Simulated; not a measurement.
**Two states of CaCrF6**

```
CELL_PARAMETERS angstrom
2.67582 1.54488 4.73149
-2.67582 1.54488 4.73149
0.00000 -3.08977 4.73149
ATOMIC_POSITIONS crystal
Cr 0.00000 0.00000 0.00000
Ca 0.50000 0.50000 0.50000
F 0.22000 0.63000 0.92500
F 0.92500 0.22000 0.63000
F 0.63000 0.92500 0.22000
F 0.78000 0.37000 0.07500
F 0.07500 0.78000 0.37000
F 0.37000 0.07500 0.78000
```

Level: r2SCAN, with U_eff = 3.89 eV on Cr d (all-electron-ortho-atomic projectors); 500 eV; 4×4×4 Γ-centred mesh; fermi-dirac occupations (width 0.1 eV); the program, fixed geometry.

State A: no moments (no spin polarisation). State B: Cr1 up (collinear spin).

Q: Compare the two self-consistent states.

A: State B is lower by 283.2 meV an atom at zero smearing.

| state | free energy (meV/atom) | largest moment in a small sphere (μB) | net moment (μB/cell) | gap on mesh (eV) | pressure (GPa) | largest force (eV/Å) |
| --- | --- | --- | --- | --- | --- | --- |
| A | 283.0 | 0.00 | 0.00 | 1.26 | -8.8 | 1.64 |
| B | 0.0 | 1.81 | 2.00 | 1.65 | -8.3 | 1.31 |

Origin: a database entry at a rescaled volume. Caveats: the state breaks the symmetry of the cell; atoms or cell far from equilibrium.

Run times: of two timed runs behind this (inputs of 8 atoms), the shorter took 2.5 min of wall time and the longer 3.1 min, on one thread (processor not recorded). The program was a development build.
